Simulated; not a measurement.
# What DFT gives for TiOs

```xyz
2
Lattice="3.0560 0.0000 0.0000 0.0000 3.0560 0.0000 0.0000 0.0000 3.0560" Properties=species:S:1:pos:R:3 pbc="T T T"
Os    0.0000    0.0000    0.0000
Ti    1.5280    1.5280    1.5280
```

Level: PBE, no spin polarisation; 420 eV; 11×11×11 Γ-centred mesh; fermi-dirac occupations (width 0.1 eV); the program, fixed geometry.

Task: What happens at the Fermi level?

Result: It is a metal, with about 0.41 states/eV a cell as the mean within 0.25 eV of the Fermi level, mostly Ti d (45 %) and Os d (28 %).

Task: What do density and ELF say about some of the short contacts?

Result: Os–Ti at 2.65 Å: least valence density 0.36 e/Å³ and ELF 0.24 there. Os–Os at 3.06 Å: least valence density 0.32 e/Å³ and ELF 0.46 there. Ti–Ti at 3.06 Å: least valence density 0.19 e/Å³ and ELF 0.24 there. Both are smooth PAW fields, read partly inside the augmentation spheres.

Task: Is the cell too large or too small?

Result: The pressure is 10.0 GPa (compression positive), so with the atoms held at these fractions the cell would first expand.

Task: Give the Bader charges.

Result: Bader charges in e: Ti +1.39, Os -1.39. In the mean Ti gives up most and Os takes most.

Origin: a database entry at a rescaled volume.

The run behind this (2 atoms in its input) took 11 s of wall time on one thread (processor not recorded). The program was a development build.
